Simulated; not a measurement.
Runs of the program on Ti2O. The structure is trigonal, space group P-3m1 (No. 164). The conventional cell has a = 2.919 Å, b = 2.919 Å, c = 4.713 Å, α = 90.00°, β = 90.00°, γ = 120.00°. Around Ti (site symmetry 3m) lie 3 O at 2.14 Å. O (site symmetry -3m) has 6 Ti at 2.14 Å as nearest neighbours.

```csv
task,level,potentials or basis,spin,cell,k mesh,cutoff (eV),smearing,points for each segment of the path,other keys,mesh quality,gap on the mesh (eV),pressure (GPa),largest force (eV/Å)
density of states,BPBE+D3(BJ),SPMS NC,off,volume scaled by 1.04,10 × 10 × 6,1034,methfessel-paxton 0.1 eV,-,-,not flagged,none,-12.5,(b)
electrostatic potential,r2SCAN0,JTH PAW,off,volume scaled by 0.92,7 × 7 × 4,1380,fermi-dirac 0.025 eV,-,-,coarse,none,(a),1.00
band structure,r2SCAN,SPMS NC,"non-collinear, antiferromagnetic start",cell strained at random at fixed volume,8 × 8 × 4,1034,methfessel-paxton 0.1 eV,14,-,not flagged,none,8.6,0.69
relaxation of the atoms,r2SCAN+D4,built-in PAW,off,"atoms relaxed from: atoms moved at random, drawn with an rms of 0.02 Å",8 × 8 × 5,500,fermi-dirac 0.05 eV,-,scf.algorithm = density_mixing,not flagged,none,8.3,-
density of states,PBEsol+D4,built-in PAW polarizable,off,as given,10 × 10 × 6,420,tetrahedron,-,-,not flagged,none,2.6,1.27
relaxation of cell and atoms,r2SCAN+rVV10,JTH PAW,off,relaxed,10 × 10 × 6,1380,fixed,-,-,not flagged,none,0.0,-
```

Estimate the missing entries.

(a) 29.4; (b) 1.06.

Caveats: some runs use coarse meshes; semilocal functionals often make such compounds metallic where correlation or magnetic order opens a gap, which also shifts bond lengths (some runs); pairwise dispersion overbinds metals, which lowers pressure and volume (some runs); the potentials were made for another functional, which shifts forces and pressure (some runs); the thresholds are loose for stress (some runs); the PAW data sets come from PBE, with cores solved anew for the run's functional, which leaves a small shift of forces and pressure (some runs); the dispersion damping was fitted for another functional or another form of the correction (some runs); the meta-GGA runs on potentials made for a GGA (some runs).

A gap of «none» marks a metal or a gap under the smearing width.

Cost: 6 timed runs behind this (inputs of 3 atoms) needed 3 s to 5.8 min of wall time each (median 76 s), on 2 threads of Arm Neoverse V1. Among them: r2SCAN+D4 relaxation, 56 s; r2SCAN band structure, 5.8 min. Launch command: `dft run input.yaml --threads 2 --pin off --max-ram 5120MiB --backend cpu --events-out ev --progress --plain --runs-dir out`. This isn't a like-for-like benchmark. The hosts were shared with other jobs. The program was a development build.
